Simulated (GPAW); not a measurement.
Runs of GPAW 26.7.0 on Sn. The typed cell holds 1 atom: a = 3.269 Å, b = 3.303 Å, c = 3.287 Å, α = 110.00°, β = 108.91°, γ = 109.87°. This isn't the form of Sn at room conditions, which is tetragonal (white tin).

| task | level | potentials or basis | cell | k mesh | cutoff (eV) | optimizer | fmax | max steps | grid spacing | gap on the mesh (eV) | pressure (GPa) |
| --- | --- | --- | --- | --- | --- | --- | --- | --- | --- | --- | --- |
| single point | PBE | GPAW PAW data sets (gpaw-data 1.2.1), lcao:dzp | cell sheared at random, sigma 0.01, atoms nudged by 0.01 Å | 7 × 7 × 7 | - | - | - | - | 0.16 Å | none | - |
| single point | PBE | GPAW PAW data sets (gpaw-data 1.2.1), pw | cell sheared at random, sigma 0.01, atoms nudged by 0.01 Å | 10 × 10 × 10 | 600 | - | - | - | - | none | (a) |
| single point | SOGGA | PAW data sets generated in the run's folder for this functional, pw | cell sheared at random, sigma 0.01, atoms nudged by 0.01 Å | 10 × 10 × 10 | 600 | - | - | - | - | none | -2.5 |
| relaxation of cell and atoms | PBEsol | PAW data sets generated in the run's folder for this functional, pw | relaxed from: cell sheared at random, sigma 0.01, atoms nudged by 0.01 Å | 9 × 8 × 8 | 600 | LBFGS | 0.01 eV/Å | 100 | - | none | 0.0 |

Alike in all rows: no spin polarisation; smearing fermi-dirac 0.05 eV.

Estimate the missing entries.

(a) 0.4.

Caveats: the real-space grid adds noise to forces (some runs); the basis of atomic orbitals isn't converged, which shifts pressures, moduli and gaps (some runs); the real-space grid changes only in steps as the cell moves (some runs).

A k mesh can miss the band edges, and the runs leave out spin-orbit coupling on Sn.

A gap of «none» marks a metal or a gap under the smearing width.

Wall time of the runs: SOGGA single point, 65 s; PBE single point (2 runs), 55 s to 6.1 min each; PBEsol cell relaxation, 7.9 min. They ran on one thread of AMD EPYC 7R43 (Zen 3). This isn't a like-for-like benchmark. The hosts were shared with other jobs, which can slow a run.
